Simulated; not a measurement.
The system is TaCuN2.

```
Ta Cu N
1.0
     1.56800    0.90529    5.81267
    -1.56800    0.90529    5.81267
     0.00000   -1.81057    5.81267
Ta Cu N
1 1 2
Cartesian
  0.0000 0.0000 8.7190
  0.0000 0.0000 0.0000
  0.0000 0.0000 15.3629
  0.0000 0.0000 2.0751
```

Base run:

```yaml
Program: an electronic-structure code
Functional: LDA
Potentials_or_basis: all-electron LAPW, scalar-relativistic
Cutoff: 415 eV (chosen from the basis error)
Basis_error_allowed: 0.002 eV/atom
k_mesh: 10 × 10 × 10
Occupations: fermi-dirac, width 0.05 eV
Spin: no spin polarisation
```

Its results: band gap on the k mesh 0.92 eV, indirect (least direct gap 1.37 eV); pressure 12.3 GPa; largest force 6.284 eV/Å.

The run is repeated on the same cell with these changes: functional from LDA to r2SCAN. What comes out?

Band gap on the k mesh 1.32 eV, indirect (least direct gap 1.67 eV); pressure 20.7 GPa; largest force 6.693 eV/Å.

r2SCAN gives the wider gap, since meta-GGAs in the generalised Kohn-Sham scheme recover part of the derivative discontinuity.

Caveats: spin-orbit coupling is left out, which moves the levels of the heavy elements; forces of over 1 eV/Å show positions far from the minimum, so gaps and moduli don't describe the material at rest.

A k mesh can miss the band edges.

Wall times with 4 atoms in the input: LDA band structure, 44 s; r2SCAN band structure, 45 s. They ran on 2 threads of Intel Xeon 6975P-C (Granite Rapids). The times give a sense of scale, and aren't a controlled comparison. The hosts were shared, and the program was a development build.
